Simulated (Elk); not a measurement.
# CrSBr (Pmmn) in Elk: a series of runs, part 2 of 2

Elk 11.2.3 (patched build). The steps go on from the part before.

### 4 Comparison with measurements

Step 2. Measured gap of CrSBr: 1.5 eV (quoted in “Large Exciton Binding Energy in the Bulk van der Waals Magnet CrSBr”, 2024, arxiv:2403.13897). This calculation gives 0.24 eV (-1.26 eV). So large a miss can be the level of theory's own, or it may mean another phase, state or a wrong row. Spin-orbit coupling on Br is left out. The value is that of PBEsol, without temperature or zero-point motion. Semilocal functionals fall short of measured gaps as a rule. The run's magnetic order (collinear spin, ferromagnetic start) needn't be the measured crystal's. The cell is a database's relaxed one, not the measured one, which moves gaps too.

Step 3. A measured gap of CrSBr is 1.5 eV (quoted in “Large Exciton Binding Energy in the Bulk van der Waals Magnet CrSBr”, 2024, arxiv:2403.13897); the calculated 0.10 eV misses it by -1.40 eV. So large a miss can be the level of theory's own, or it may mean another phase, state or a wrong row. Spin-orbit coupling on Br is left out. The value is that of LDA, without temperature or zero-point motion. Semilocal functionals fall short of measured gaps as a rule. The run's magnetic order (collinear spin, ferromagnetic start) needn't be the measured crystal's. The cell is a database's relaxed one, not the measured one, which moves gaps too.

Hardware: the LDA band structure behind this (6 atoms in its input), on 8 threads of Arm Neoverse V1. Command: `OMP_NUM_THREADS=8 elk`.
